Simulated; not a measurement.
A sound run on Gd (Fm-3m), volume scaled by 1.25 (DFT, PBE, all-electron LAPW, scalar-relativistic):

```yaml
crystal:
  lattice:
    - [0.0, 2.78548917, 2.78548917]
    - [2.78548917, 0.0, 2.78548917]
    - [2.78548917, 2.78548917, 0.0]
  atoms:
    - { symbol: Gd, position: [0.0, 0.0, 0.0], spin: 7.0 }
magnetization:
  spin_polarized: true
kpoints:
  mp_grid: { grid: [11, 11, 11] }
scf:
  occupations: { method: fermi_dirac, width: 0.05 }
hamiltonian:
  xc: pbe
  pseudopotentials: { kind: all_electron, lapw: { basis_error: 0.001 } }
output:
  forces: true
  stress: true
  eigenvalues: false
  populations: true
```

It converged in 14 iterations. Site moments (μB): Gd 7.60. Cell moment 7.79 μB. Pressure -4.95 GPa.

The input is then changed, output keys apart:

```diff
+  n_extra_bands: 8
+basis:
+  xc_grid: 4
```

**Question.** How does the run end?

**Answer.** The run converged. Free energy -306693.0544 eV against -306693.0544 eV, cell moment 7.79 μB, pressure -4.95 GPa. The change did no harm here: the energy is that of the sound run to 1 meV per atom.
```
settings of this run that can trade accuracy for cost: output.eigenvalues: false. Do not mix this run's numbers with those of runs without the same settings; the input reference describes each key
Gd: projections on atomic orbitals take those of the free atom 1s2 2s2 2p6 3s2 3p6 3d10 4s2 4p6 4d10 4f7 5s2 5p6 5d1 6s2, of charge +0.00 (hamiltonian.pseudopotentials.projection_atoms)
LAPW: plane waves up to 5.655 Å⁻¹, error target 1.0e-3 eV per atom; small_component_spin mean_spin; Gd in spheres of 1.970 Å, 28 of its electrons in bands, Dirac shells [] (how accurate: hamiltonian.pseudopotentials.lapw.basis_error, Limitations)
scf.n_extra_bands = 8 over 14 filled bands (N_el = 28.0): the run solves 22 bands
Engine: dft
Pseudopotentials: kind: all_electron
Pseudopotential: Gd, LAPW, valence charge 28, lapw/all_electron/scalar/gaussian/Gd, Koelling and Harmon's equation, gaussian nucleus
Functional definition: PBE
  parameter kappa = 0.804
  parameter beta = 0.06672455060314922
  exchange = pbe_x(kappa = kappa, mu = beta*pi^2/3)
  correlation = pbe_c(beta = beta)
Crystal: 1 atoms, lattice volume = 43.225 Å³
Basis set: ecut = 121.84348337007354 eV, 137 PW (Γ), exchange–correlation at level 4
Bands: 22, of which v1, the nominal top of the filled ones, is band 14 counted from 1 (13 counted from 0)
Symmetry: 48 space group operations
Space group: Fm-3m (ITA 225), of the structure as read, at distance tolerance 3.5e-5 Å
Magnetic group: BNS 225.116 (UNI 1618), of the structure as read, at distance tolerance 3.5e-5 Å
k-points: 56 of 1331
Non-local potential: Gd, projectors of the file, none
Initial density: superposition of atomic densities (chi_scale 0.1, normalization cell)
Starting moments: Σ|m| = 7 μB on 1 of 1 site
Initial wavefunctions: plane waves of lowest kinetic energy (no species holds an atomic orbital)
Functional: x = pbe(κ = 0.804, μ = 0.2195149727645171), c = pbe(β = 0.06672455060314922)
[...]
Fermi energy:    10.456032 eV
--- Per-component energies (eV) ---
  E_band       = -1371.693101
  E_kinetic    = 333368.416974
  E_xc         = -6803.514657
  E_electrostatic = -633257.921168  (all electrons and nuclei)
  E_smearing   = -0.035536  (= −TS)
  E_closure    = 0.000000  (closes the sum)
  E_atoms      = -306679.178813  (free atoms, spherical and without spin; not in F)
  Σ components = -306693.054388   (vs F -306693.054388, Δ=0.00e0)
  Basis errors (estimates in eV, not in F): energy 2.3e-4 per atom: plane waves 1.5e-4 (7.8e-5 summed), levels above the bands 3.0e-25, relativity 2.7e-7, radial functions 8.0e-5, core shells 1.5e-8; eigenvalues (radial functions only) 1.3e-6; not estimated: angular momenta, meshes, grids; target (lapw.basis_error) 1.0e-3; muffin-tin radii Gd 1.970 Å
--- Forces (eV/Å), atoms counted from 1 ---
  atom   1  Gd     0.00000000    -0.00000000    -0.00000000
  max |Σ_I F_I| component: 1.64e-32 eV/Å
--- Stress (GPa, compression-positive) ---
       -4.945285      -0.000000      -0.000000
       -0.000000      -4.945285       0.000000
       -0.000000       0.000000      -4.945285
  P = ⅓ Tr σ = -4.9453 GPa (-49.453 kbar)
--- Löwdin populations: 1 site ---
  site symbol       q [e]    m [muB]
     0     Gd     63.8994     7.7299
  spilling = 0.001573 (of n_electrons = 64.000000)
settings of this run that can trade accuracy for cost: output.eigenvalues: false. Do not mix this run's numbers with those of runs without the same settings; the input reference describes each key
```

Time and hardware: of two timed runs behind this, the shorter took 21 s of wall time and the longer 24 s, on one thread of Arm Neoverse V1. Launch command: `dft run input.yaml --threads 1 --pin off --max-ram 3072MiB --backend cpu --events-out ev --progress --plain --runs-dir out`. The hosts were shared with other jobs. The program was a development build.
